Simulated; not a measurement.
# TiAl₃: a faulty run and its cure

The input below was meant for crystalline TiAl₃, with PBEsol, plane waves and PAW.

```yaml
crystal:
  lattice:
    - [2.839677, 0.0, 0.0]
    - [0.0, 4.681264, 0.0]
    - [0.0, 0.0, 4.900742]
  atoms:
    - { symbol: Ti, position: [0.0, 0.5, 0.165916] }
    - { symbol: Al, position: [0.5, 0.5, 0.667271] }
    - { symbol: Al, position: [0.5, 0.0, 0.330912] }
    - { symbol: Al, position: [0.0, 0.0, 0.8359] }
basis:
  ecutwfc: 420
kpoints:
  mp_grid: { grid: [14, 10, 10] }
hamiltonian:
  xc: pbesol
  hubbard: { sites: [{ species: Fe, l: d, u_eff: 4.0 }] }
scf:
  occupations: { method: gaussian, width: 0.1 }
output:
  forces: true
  stress: true
  eigenvalues: true
```

Command:

```bash
dft run input.yaml --threads 1 --pin off --max-ram 2560MiB --backend cpu --events-out ev --progress --plain --runs-dir out
```

Output, shortened:

```text
Error: inconsistent input (hamiltonian.hubbard.sites[].species, crystal.atoms): hamiltonian.hubbard: Fe is not a species of this cell
```

Problem. Name the fault and the cure.

Solution. The fault is a Hubbard U on a species that isn't in the cell. The entry names no atom of the cell. The cure is the entry removed.

Fix:

```diff
 hamiltonian:
-  hubbard: { sites: [{ species: Fe, l: d, u_eff: 4.0 }] }
```

The mended run converges, with a pressure of -2.44 GPa, a largest force of 0.048 eV/Å, no gap.

Time of the mended run: 26 s on 1 thread of Intel(R) Xeon(R) Platinum 8488C (Sapphire Rapids) (shared host), peak memory 0.6 GiB.

This form isn't the usual stable structure of the compound.